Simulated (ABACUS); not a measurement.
The system is Cs2O.

```
Cs O
1.0
     2.12800    1.22860    6.33000
    -2.12800    1.22860    6.33000
     0.00000   -2.45720    6.33000
Cs O
2 1
Direct
  0.74400 0.74400 0.74400
  0.25600 0.25600 0.25600
  0.00000 0.00000 0.00000
```

| Quantity | Value |
| --- | --- |
| Program | ABACUS 3.10.1 |
| Task | single point |
| Functional | PBE |
| Potentials or basis | PseudoDojo NC SR 0.4.1 PBE standard |
| Cutoff | 1143 eV |
| Density cutoff | 4572 eV |
| Basis | plane waves |
| k mesh | 7 × 7 × 7 |
| Occupations | fermi-dirac, width 0.05 eV |
| Spin | no spin polarisation |

On this cell: pressure 0.9 GPa; largest force 0.013 eV/Å; band gap on the k mesh 1.17 eV, indirect (least direct gap 1.76 eV).

The same run follows on a disturbed copy (atoms moved at random, drawn with an rms of 0.05 Å):

```xyz
3
Lattice="2.1280 1.2286 6.3300 -2.1280 1.2286 6.3300 0.0000 -2.4572 6.3300" Properties=species:S:1:pos:R:3 pbc="T T T"
Cs    0.0080    0.0135   14.1213
Cs   -0.0202    0.0416    4.8770
O    -0.0256    0.0059    0.0280
```

Question: What does the disturbed cell give?

Answer: The energy moves by +1.0 meV/atom; pressure 1.0 GPa; largest force 0.119 eV/Å; band gap on the k mesh 1.15 eV, indirect (least direct gap 1.77 eV).

Forces in eV/Å, atoms in the order of the input:
```
Cs  -0.034  0.006  0.114
Cs   0.006 -0.031 -0.028
O    0.027  0.025 -0.086
```

Stress tensor (GPa, compression positive):
```
 0.80  0.00 -0.07
 0.00  0.82  0.06
-0.07  0.06  1.51
```

Caveats: spin-orbit coupling is left out, which moves the levels of the heavy elements; an odd mesh through Γ misses points on the zone boundary, where band edges often lie.

Run times: of two timed runs behind this (PBE single point; inputs of 3 atoms), the shorter needed 86 s of wall time and the longer 8.1 min, on 4 MPI ranks of Intel Xeon Platinum 8488C (Sapphire Rapids). Launch command: `OMP_NUM_THREADS=1 mpirun -np 4 abacus > log`. The hosts were shared with other jobs.
